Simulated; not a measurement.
(001) slab cut from the bulk of TlF, I4/mmm (No. 139); the slab's formula is TlF:

```
CELL_PARAMETERS angstrom
4.02114 0.00000 0.00000
0.00000 4.02114 0.00000
0.00000 0.00000 23.53596
ATOMIC_POSITIONS crystal
Tl 0.50000 0.50000 0.31866
F 0.00000 0.00000 0.31866
Tl 0.00000 0.00000 0.43955
F 0.50000 0.50000 0.43955
Tl 0.50000 0.50000 0.56045
F 0.00000 0.00000 0.56045
Tl 0.00000 0.00000 0.68134
F 0.50000 0.50000 0.68134
```

Theory: DFT PBE, scalar-relativistic, plane waves, PAW. Settings: cutoff 420 eV, Γ-centred mesh 7×7×1 on the computed 8-atom cell, Gaussian smearing of 0.05 eV; no spin polarisation. A dipole correction removes the field between periodic images along c.

(1) What forces act on the atoms?

Spin–orbit coupling is left out, which can shift energies with elements as heavy as these.

## Answers

(1)
| atom | Fx (eV/Å) | Fy (eV/Å) | Fz (eV/Å) |
| --- | --- | --- | --- |
| Tl1 | 0.000 | 0.000 | -0.068 |
| F2 | 0.000 | 0.000 | 0.254 |
| Tl3 | 0.000 | 0.000 | -0.072 |
| F4 | 0.000 | 0.000 | -0.163 |
| Tl5 | 0.000 | 0.000 | 0.072 |
| F6 | 0.000 | 0.000 | 0.163 |
| Tl7 | 0.000 | 0.000 | 0.068 |
| F8 | 0.000 | 0.000 | -0.254 |

Wall times: PBE single point (8 atoms), 19 s on one thread (processor not recorded); PBE cell relaxation (2 atoms), 30 s on one thread of Intel Xeon Platinum 8375C (Ice Lake). This isn't a like-for-like benchmark. Some hosts were shared, so the times are rough. The program was a development build.
